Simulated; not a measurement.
RbCl, space group Pm-3m, densities of the highest filled and lowest empty bands

Computed with the DFT code, driven from Python.

`rbcl.py`
```python
"""Densities of the top valence and bottom conduction bands of RbCl."""

import itertools
import sys

import dft as az
import numpy as np

vectors = np.array([
    [3.935971, 0.0, 0.0],
    [0.0, 3.935971, 0.0],
    [0.0, 0.0, 3.935971],
])
crystal = (
    az.Lattice.of(vectors)
    .atom("Rb", (0.0, 0.0, 0.0))
    .atom("Cl", (0.5, 0.5, 0.5))
)

calculation = (
    crystal.calculation()
    .functional("pbesol")
    .kpoints(spacing=0.4)
    .occupations("fixed")
    .band_densities([("v2", "v1"), ("c1", "c2")])
)
try:
    done = calculation.run()
except az.NonConvergedError as error:
    sys.exit(f"no convergence: {error}")
except az.RefusalError as error:
    sys.exit(f"input refused: {error}")
r = done.report
# share of each window within a sphere about each atom, summed on the grid
cell = np.asarray(done.lattice.cell_ang)
for names, window in zip([("v2", "v1"), ("c1", "c2")], done.band_densities().windows):
    density = window.outcome.density
    rho = density.channels[0].density_e_per_ang3
    axes = density.fft_grid_basis @ cell
    points = np.stack(np.meshgrid(*(np.arange(n) / n for n in rho.shape), indexing="ij"), axis=-1)
    print("bands", names, "electrons", np.round(window.outcome.n_electrons, 3), "peak", round(float(rho.max()), 3), "e/A^3")
    for index, site in enumerate(done.lattice.sites):
        offset = points - np.asarray(site.position_ang) @ np.linalg.inv(axes)
        offset -= np.round(offset)
        distance = np.min([np.linalg.norm((offset + image) @ axes, axis=-1) for image in itertools.product((-1, 0, 1), repeat=3)], axis=0)
        print(f"   {index} {site.symbol:2s} {100 * rho[distance < 1.0].sum() / rho.sum():5.1f} % within 1.0 A")
```

```console
$ python rbcl.py
DeckWarning: basis.ecutwfc = 420 eV, auto-derived from the records' recommended cutoffs: set by Rb (normal level)
bands ('v2', 'v1') electrons [4.] peak 0.808 e/A^3
   0 Rb   1.5 % within 1.0 A
   1 Cl  55.6 % within 1.0 A
bands ('c1', 'c2') electrons [4.] peak 0.157 e/A^3
   0 Rb  10.4 % within 1.0 A
   1 Cl   8.7 % within 1.0 A
```
(Warnings from the package without file and line.)

What to keep in mind:
- This cell is a computed structure, which may not be the phase found in nature.
- The windows are summed over all k-points with every state counted as full, the empty ones too; where a window cuts a degenerate level its bands share the weight. Values near the nuclei depend on the potentials. Spheres that overlap count density twice, so shares are no populations.
- Hardware and time: 1.4 s on 1 thread of Arm Neoverse V1 (shared host), peak memory 0.32 GiB.

(Lines on the test bed's own set-up are left out of the output.)
